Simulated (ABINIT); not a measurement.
Runs of ABINIT 10.8.3 (patched build) on K. The structure is cubic, space group Im-3m (No. 229). Conventional cell: a = 5.395 Å, b = 5.395 Å, c = 5.395 Å, α = 90.00°, β = 90.00°, γ = 90.00°. 

```tsv
task	level	potentials or basis	cell	k mesh	cutoff (eV)	smearing	bands in the sums	broadening (eV)	scissor shift (eV)	tensor components	cell freedom (optcell)	gap on the mesh (eV)	pressure (GPa)	relaxed volume (Å³/atom)
optical spectrum	PBEsol	PseudoDojo NC SR PBEsol v0.4.1 standard	as given	10 × 10 × 10, with 2 shifts	898	fermi-dirac 0.2 eV	10	0.05	0	[11]	-	-	-0.3	-
relaxation of cell and atoms	PBE	JTH PAW PBE v2.0	relaxed	5 × 5 × 5	435	fermi-dirac 0.05 eV	-	-	-	-	2	none	0.0	(a)
phonon dispersion	PBEsol	PseudoDojo NC SR PBEsol v0.4.1 standard	as given	6 × 6 × 6	898	fermi-dirac 0.1 eV	-	-	-	-	-	none	-0.3	-
single point	PBEsol	PseudoDojo NC SR PBEsol v0.4.1 standard	as given	5 × 5 × 5	898	fermi-dirac 0.05 eV	-	-	-	-	-	none	-0.3	-
optical spectrum	PBE	unnamed-code NC PBE	as given	10 × 10 × 10, with 2 shifts	626	fermi-dirac 0.136 eV	10	0.15	0	[11]	-	-	-0.2	-
relaxation of cell and atoms	LDA	JTH PAW LDA v2.0	relaxed	5 × 5 × 5	435	fermi-dirac 0.05 eV	-	-	-	-	2	none	0.0	64.01
positron lifetime	PBEsol	JTH PAW PBE v2.0	as given	5 × 5 × 5	327	fermi-dirac 0.2 eV	-	-	-	-	-	none	-0.3	-
single point	PBE	unnamed-code NC PBE	as given	5 × 5 × 5	626	fermi-dirac 0.05 eV	-	-	-	-	-	none	-0.2	-
```

Alike in all rows: no spin polarisation.

Task: Estimate the missing entries.

Result: (a) 73.65.

Caveats: the intraband (Drude) term is left out (some runs); spectra need much finer meshes, so this one isn't converged (some runs); the mesh is coarse for a metal's response (some runs); the volume moved by over 15 % (some runs); the PAW basis is incomplete for the positron (some runs); the PAW data sets were made with another functional, which shifts forces and pressure a little (some runs).

A k mesh can miss the band edges.

A gap of «none» marks a metal or a gap under the smearing width.

Not every run made on this cell is shown here.

Timing: 8 timed runs behind this took 3.8 s to 5.7 min of wall time each (median 29 s), on 1 to 4 threads or MPI ranks of various Arm Neoverse and Intel Xeon processors. For example: PBEsol single point, 3.8 s on 4 MPI ranks; PBE single point, 20 s on one thread; PBE cell relaxation, 23 s on one thread; LDA cell relaxation, 36 s on one thread. This isn't a like-for-like benchmark. The hosts were shared, so the times are rough.
